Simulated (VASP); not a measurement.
A run of VASP 6.6.1 is set up as follows.

INCAR

```
ALGO = Fast ; EDIFF = 1E-7
ENCUT = 520 ; GGA = PE
ISIF = 2 ; ISMEAR = 0
ISPIN = 2 ; LASPH = True
LCHARG = False ; LMAXMIX = 4
LORBIT = 11 ; LREAL = False
LWAVE = False ; MAGMOM = 1 3
NELM = 150 ; PREC = Accurate
SIGMA = 0.028000000000000004
```

The input KPOINTS:

```
k-points
0
Gamma
  10 10 8
```

File POSCAR:

```
FeNi
1.0
    2.5330000000      0.0000000000      0.0000000000
    0.0000000000      2.5330000000      0.0000000000
    0.0000000000      0.0000000000      3.5820000000
Ni Fe
1 1
Direct
    0.5000000000      0.5000000000      0.5000000000
    0.0000000000      0.0000000000      0.0000000000
```

Potentials or basis: VASP PAW PBE potentials, release 64 (Ni, Fe).

Run with:

```console
$ cat potpaw_PBE.64/Ni/POTCAR potpaw_PBE.64/Fe/POTCAR > POTCAR
$ mpirun -np 1 vasp_std > vasp.out
```

Question: Estimate the band gap on the k mesh.

Answer: None (metal or under the smearing width).

Question: Estimate the net moment.

Answer: 3.29 μB per cell.

Question: Estimate the pressure.

Answer: -2.8 GPa.

Stress tensor (GPa, compression positive):
```
-2.82  0.00  0.00
 0.00 -2.82  0.00
 0.00  0.00 -2.66
```

Cost: the PBE single point behind this (2 atoms in its input) took 65 s on one MPI rank of Intel Xeon Platinum 8259CL (Skylake/Cascade Lake). The host was shared, so the time is rough.
